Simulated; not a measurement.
Input and command of a calculation (plane waves; scalar-relativistic PAW potentials unless the input names others):

```yaml
crystal:
  lattice:
    - [3.1476068054, 0.0, -1.8106e-06]
    - [-1.5738034027, 2.7259074546, 0.0]
    - [1.5737997945, 0.908633735, 6.2741425206]
  atoms:
    - { symbol: Mo, position: [2.6007e-06, 1.3003e-06, -3.6918e-06] }
    - { symbol: S, position: [0.5012630062, 0.2506315031, 0.2481068001] }
    - { symbol: S, position: [0.8321343932, 0.4160671966, 0.7517968915] }
basis:
  ecutwfc: 420
kpoints:
  mp_grid: { grid: [9, 9, 5] }
hamiltonian:
  xc: pbesol
scf:
  occupations: { method: gaussian, width: 0.02 }
  convergence: { dr2_threshold: 1.0e-16 }
  max_iter: 50
output:
  forces: true
  eigenvalues: true
  stress: true
```

```bash
dft run input.yaml --threads 2 --pin off --max-ram 5120MiB --backend cpu --events-out ev --progress --plain --runs-dir out
```

Abridged log:
```
Warning: the atoms were moved onto the symmetric positions of the space group found under crystal.symmetry.tolerance 1.0e-5 (fractional; ...
Warning: crystal.symmetry: narrowed to the stabiliser of the k-point mesh — unitary ops 6 → 2; excluded 4 operations that carry a point of the 9×9×5 mesh (shift [0, 0, 0]) off the mesh (the run samples exactly the mesh kpoints.mp_grid names, as under crystal.symmetry.detect: false, and its converged state has the mesh's symmetry, not the crystal's; ε∞, the Born charges and the force constants of a linear response (`dielectric:` by the response, `phonons.method: dfpt`) are averaged over those of the crystal's operations that the state keeps within a tolerance, where `mesh_tensors`, `unaveraged_ ...
Basis set: ecut = 420 eV, 1029 PW (Γ), exchange–correlation on 48×48×90 points (8 copies of the dense FFT grid, shifted against one another)
Bands: 17, of which v1, the nominal top of the filled ones, is band 13 counted from 1 (12 counted from 0)
Symmetry: 2 space group operations
k-points: 115 of 405 (time reversal used)
SCF iter   1: F=—  HF=-6670.165712 eV  |F-HF|=—  |Δ(HF+E_count)|=         —  Δρ=6.76e-3  dr2=1.95e-2  ethr=1.77e-3  ⟨swp⟩=6.0  Hψ=11078  notcnv=0
SCF iter   2: F=—  HF=-6670.173485 eV  |F-HF|=—  |Δ(HF+E_count)|=   7.77e-3  Δρ=6.22e-3  dr2=5.25e-2  ethr=7.50e-5  ⟨swp⟩=3.2  Hψ=4363  notcnv=0
SCF iter   3: F=—  HF=-6670.168066 eV  |F-HF|=—  |Δ(HF+E_count)|=   5.42e-3  Δρ=3.29e-3  dr2=1.03e-2  ethr=7.50e-5  ⟨swp⟩=2.9  Hψ=3407  notcnv=0
SCF iter   4: F=—  HF=-6670.167576 eV  |F-HF|=—  |Δ(HF+E_count)|=   4.90e-4  Δρ=1.15e-3  dr2=6.39e-4  ethr=3.95e-5  ⟨swp⟩=2.1  Hψ=2476  notcnv=0
SCF iter   5: F=—  HF=-6670.167710 eV  |F-HF|=—  |Δ(HF+E_count)|=   1.34e-4  Δρ=3.97e-4  dr2=2.13e-4  ethr=2.46e-6  ⟨swp⟩=2.0  Hψ=2557  notcnv=0
SCF iter   6: F=—  HF=-6670.167686 eV  |F-HF|=—  |Δ(HF+E_count)|=   2.38e-5  Δρ=8.36e-5  dr2=1.26e-6  ethr=8.20e-7  ⟨swp⟩=2.3  Hψ=2726  notcnv=0
SCF iter   7: F=—  HF=-6670.167698 eV  |F-HF|=—  |Δ(HF+E_count)|=   1.25e-5  Δρ=2.32e-5  dr2=1.19e-7  ethr=4.84e-9  ⟨swp⟩=2.0  Hψ=2978  notcnv=0
SCF iter   8: F=—  HF=-6670.167698 eV  |F-HF|=—  |Δ(HF+E_count)|=   1.62e-7  Δρ=4.25e-6  dr2=6.37e-9  ethr=4.58e-10  ⟨swp⟩=2.0  Hψ=2884  notcnv=0
SCF iter   9: F=—  HF=-6670.167698 eV  |F-HF|=—  |Δ(HF+E_count)|=   5.89e-9  Δρ=9.74e-7  dr2=2.38e-10  ethr=2.45e-11  ⟨swp⟩=2.0  Hψ=2949  notcnv=0
SCF iter  10: F=—  HF=-6670.167698 eV  |F-HF|=—  |Δ(HF+E_count)|=  7.11e-10  Δρ=2.33e-7  dr2=1.23e-11  ethr=9.17e-13 (applied; sched 1.00e-12)  ⟨swp⟩=2.1  Hψ=3000  notcnv=0
SCF iter  11: F=—  HF=-6670.167698 eV  |F-HF|=—  |Δ(HF+E_count)|=  5.91e-11  Δρ=3.87e-8  dr2=7.84e-13  ethr=4.74e-14 (applied; sched 1.00e-12)  ⟨swp⟩=2.0  Hψ=3161  notcnv=0
SCF iter  12: F=—  HF=-6670.167698 eV  |F-HF|=—  |Δ(HF+E_count)|=  9.09e-13  Δρ=2.28e-8  dr2=5.60e-13  ethr=3.01e-15 (applied; sched 1.00e-12)  ⟨swp⟩=2.3  Hψ=3393  notcnv=0
SCF iter  13: F=—  HF=-6670.167698 eV  |F-HF|=—  |Δ(HF+E_count)|=  1.82e-12  Δρ=4.76e-9  dr2=1.75e-14  ethr=2.15e-15 (applied; sched 1.00e-12)  ⟨swp⟩=2.6  Hψ=2579  notcnv=0
SCF iter  14: F=—  HF=-6670.167698 eV  |F-HF|=—  |Δ(HF+E_count)|=  2.73e-12  Δρ=3.66e-9  dr2=2.78e-14  ethr=6.72e-17 (applied; sched 1.00e-12)  ⟨swp⟩=2.0  Hψ=2875  notcnv=0
SCF iter  15: F=—  HF=-6670.167698 eV  |F-HF|=—  |Δ(HF+E_count)|=    0.00e0  Δρ=1.32e-9  dr2=9.27e-16  ethr=1.07e-16 (applied; sched 1.00e-12)  ⟨swp⟩=2.1  Hψ=2399  notcnv=0
SCF iter  16: F=-6670.167698 eV  HF=-6670.167698 eV  |F-HF|=0.00e0  |Δ(HF+E_count)|=  9.09e-13  Δρ=5.22e-10  dr2=4.82e-17  ethr=1.00e-12  ⟨swp⟩=1.1  Hψ=5145  notcnv=0
SCF 1 converged in 16 iterations: F = -6670.167698 eV  dr2 = 4.82e-17
SCF converged after 16 iterations
Free energy (F): -6670.167698 eV
Harris-Foulkes:  -6670.167698 eV  (|F-HF|=0.00e0)
Internal energy: -6670.167698 eV  (E = F + TS)
E sigma→0 (E₀):  -6670.167698 eV
Fermi energy:    11.178414 eV
--- Forces (eV/Å), atoms counted from 1 ---
  atom   1  Mo     0.00000975     0.00000563     0.00002589
  atom   2  S      0.00000196     0.00000113    -0.00810337
  atom   3  S     -0.00001171    -0.00000676     0.00807748
--- Stress (GPa, compression-positive) ---
       -0.415896      -0.000007      -0.000020
       -0.000007      -0.415888      -0.000011
       -0.000020      -0.000011      -0.063454
  P = ⅓ Tr σ = -0.2984 GPa (-2.984 kbar)
```

One setting here is needlessly strict: a threshold far tighter than needed (scf.convergence.dr2_threshold: not typed → 1e-16). It leaves the result as it was and can only cost iterations: the run converged in 16 SCF iterations (reference: 8) with an energy at zero smearing within 0.01 meV/atom of the reference's, pressure -0.30 GPa, largest force 0.008 eV/Å, gap on the mesh 1.11 eV. The program drops the symmetry operations that the mesh breaks, which leaves more k-points to solve, 115 here. A reference run from the same start on usual settings converged with pressure -0.30 GPa, largest force 0.008 eV/Å, gap on the mesh 1.11 eV.

Time: 14 s on 2 threads of Arm Neoverse N1, on a shared host, peak memory 0.4 GiB.